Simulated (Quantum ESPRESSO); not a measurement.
ZrRh:

```
Rh Zr
1.0
     3.28272    0.00000    0.00000
     0.00000    3.28272    0.00000
     0.00000    0.00000    3.28272
Rh Zr
1 1
Direct
  0.00000 0.00000 0.00000
  0.50000 0.50000 0.50000
```

The cell comes from a database or a generator and needn't be the stable form of this composition.

| Property | Result |
| --- | --- |
| Program | Quantum ESPRESSO 7.5 |
| Task | single point |
| Functional | PBE |
| Potentials or basis | SSSP 1.3 efficiency PBE |
| Cutoff | 816 eV |
| Density cutoff | 5987 eV |
| k mesh | 8 × 8 × 8 |
| Occupations | fermi-dirac, width 0.05 eV |
| Spin | no spin polarisation |

On this cell: pressure 1.1 GPa; largest force zero by symmetry; band gap on the k mesh none (metal or under the smearing width).

The same run follows on a disturbed copy (atoms moved at random, drawn with an rms of 0.05 Å):

```
Rh Zr
1.0
     3.28272    0.00000    0.00000
     0.00000    3.28272    0.00000
     0.00000    0.00000    3.28272
Rh Zr
1 1
Direct
  0.01219 0.00439 0.99879
  0.50587 0.49576 0.50061
```

**Question.** What does the disturbed cell give?

**Answer.** The energy (extrapolated to zero smearing) moves by +1.4 meV/atom; pressure 1.2 GPa; largest force 0.160 eV/Å; band gap on the k mesh none (metal or under the smearing width).

Forces in eV/Å, atoms in the order of the input:
```
Rh  -0.093 -0.127  0.027
Zr   0.093  0.127 -0.027
```

Run times: of two timed runs behind this (PBE single point; inputs of 2 atoms), the shorter needed 15 s of wall time and the longer 89 s, on one thread of Arm Neoverse V2. Launch command: `OMP_NUM_THREADS=1 pw.x -in pw.in > pw.out`. The hosts were shared, so the times are rough.
